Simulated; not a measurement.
ZrB: course of a relaxation

These are results of DFT PBEsol, scalar-relativistic, plane waves, PAW, not measurements. (420 eV cutoff, 16×16×12 k-mesh, Gaussian smearing of 0.10 eV, no spin polarisation)

What was changed: biaxial strain in the a-b plane, c and atoms relaxed: +2.0 %.

Command:

```bash
dft run input.yaml --threads 1 --pin off --max-ram 2560MiB --backend cpu --events-out ev --progress --plain --runs-dir out
```

Input:

```yaml
crystal:
  lattice:
    - [2.4797246039, 2.4797246039, 0.0]
    - [-2.4797246039, 2.4797246039, 0.0]
    - [0.0, 0.0, 4.8038586444]
  atoms:
    - { symbol: Zr, position: [0.0, 0.0, 0.0] }
    - { symbol: Zr, position: [0.5, 0.5, 0.5] }
    - { symbol: B, position: [0.5, 0.5, 0.0] }
    - { symbol: B, position: [0.0, 0.0, 0.5] }
basis:
  ecutwfc: 420
kpoints:
  mp_grid: { grid: [16, 16, 12] }
hamiltonian:
  xc: pbesol
scf:
  occupations: { method: gaussian, width: 0.1 }
output:
  forces: true
  stress: true
  eigenvalues: true
relax:
  adjacent_minimum: "off"
  f_tol: 0.008
  max_steps: 40
  cell: { stress_tol: 0.015, fix: [a, b, gamma] }
```

F is the free energy. Steps run on the plane waves of an earlier cell, but the last one, and at times one on the way, on a freshly chosen basis, so a repeated geometry can differ a little in energy. The held parts of the cell keep their stress, so P needn't end at zero.

Steps:

```tsv
step	F − F(1) (eV)	largest force component (eV/Å)	V (Å³/atom)	P (GPa)
1	0.0000	0.000	14.770	-4.14
2	-0.0014	0.000	14.890	-5.47
3	-0.0020	0.000	14.852	-5.05
4	-0.0020	0.000	14.851	-5.04
5	-0.0021	0.000	14.851	-5.04
```

Relaxed structure:

```
CELL_PARAMETERS angstrom
2.47972 2.47972 0.00000
-2.47972 2.47972 0.00000
0.00000 0.00000 4.83026
ATOMIC_POSITIONS crystal
Zr 0.00000 0.00000 0.00000
Zr 0.50000 0.50000 0.50000
B 0.50000 0.50000 0.00000
B 0.00000 0.00000 0.50000
```

The structure is tetragonal, space group I4/mmm (No. 139). The conventional cell has a = 3.507 Å, b = 3.507 Å, c = 4.830 Å, α = 90.00°, β = 90.00°, γ = 90.00°. Zr (site symmetry 4/mmm) has 6 B at 2.42 to 2.48 Å as nearest neighbours. B (site symmetry 4/mmm) is surrounded by 6 Zr at 2.42 to 2.48 Å.

The run converged. It took 93 s on 1 thread of Arm Neoverse V1 (shared host), peak memory 0.57 GiB.